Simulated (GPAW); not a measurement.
Crystal: Ag3Au.

```xyz
4
Lattice="4.1111 0.0000 0.0000 0.0000 4.1111 0.0000 0.0000 0.0000 4.1111" Properties=species:S:1:pos:R:3 pbc="T T T"
Au    0.0000    0.0000    0.0000
Ag    2.0555    2.0555    0.0000
Ag    0.0000    2.0555    2.0555
Ag    2.0555    0.0000    2.0555
```

The cell comes from a database or a generator and needn't be the stable form of this composition.

Base run:

```yaml
Program: GPAW 26.7.0
Functional: PBEsol
Potentials_or_basis: PAW data sets generated in the run's folder for this functional
Cutoff: 600 eV
Basis: pw
k_mesh: 5 × 5 × 5
Occupations: fermi-dirac, width 0.05 eV
Spin: no spin polarisation
```

Its results: pressure -3.2 GPa.

Question: After a change of settings the same cell gave: pressure -7.7 GPa. Which change was it?
A. functional from PBEsol to LDA; potentials or basis from PAW data sets generated in the run's folder for this functional to the program's PAW data sets (release 1.2.1) made for this functional
B. k mesh from 5 × 5 × 5 to 7 × 7 × 7; spin from no spin polarisation to spin-orbit coupling, no magnetisation
C. k mesh from 5 × 5 × 5 to 7 × 7 × 7

Answer: A.

Caveats: with these Cu and Au data sets, volumes or pressures lay over 1.5 % or 2 GPa off other programs in two to four cells of ten.

Not every run made on this cell is shown here.

Wall time of the runs with 4 atoms in the input: PBEsol single point, 47 s; LDA band structure, 2.8 min; PBEsol band structure (2 runs), 2.8 to 3.3 min each. They ran on one thread of Arm Neoverse V2 or Intel Xeon Platinum 8259CL (Skylake/Cascade Lake). The times give a sense of scale, and aren't a controlled comparison. The hosts were shared with other jobs.
